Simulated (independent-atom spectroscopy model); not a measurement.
## Ion backscattering of Rb₂PbCl₆

Material: Rb₂PbCl₆, density 3.701 g/cm³ (from a cell in the Crystallography Open Database). Calculated for a thin film: kinematic factor at the mean atomic weight, Rutherford cross section in the laboratory frame with L'Ecuyer screening, area = atoms × cross section. Energy loss, isotope splitting and nuclear resonances are left out, resolution is ideal, and atoms about as light as the ion give no peak.

Conditions: 2 MeV ⁴He ions, scattering angle 160°.

```tsv
energy (keV)	assignment	relative intensity	kinematic factor	cross section (b/sr)
1288	Cl	25.6	0.6441	0.388
1668	Rb	41.1	0.8338	1.87
1856	Pb	100.0	0.9278	9.09
```

Q: How do the shares of the listed intensity compare with the atomic fractions?

A: Pb: 60.0 % of the intensity, 11.1 % of the atoms; Rb: 24.6 % of the intensity, 22.2 % of the atoms; Cl: 15.4 % of the intensity, 66.7 % of the atoms. The Rutherford cross section grows roughly as Z².
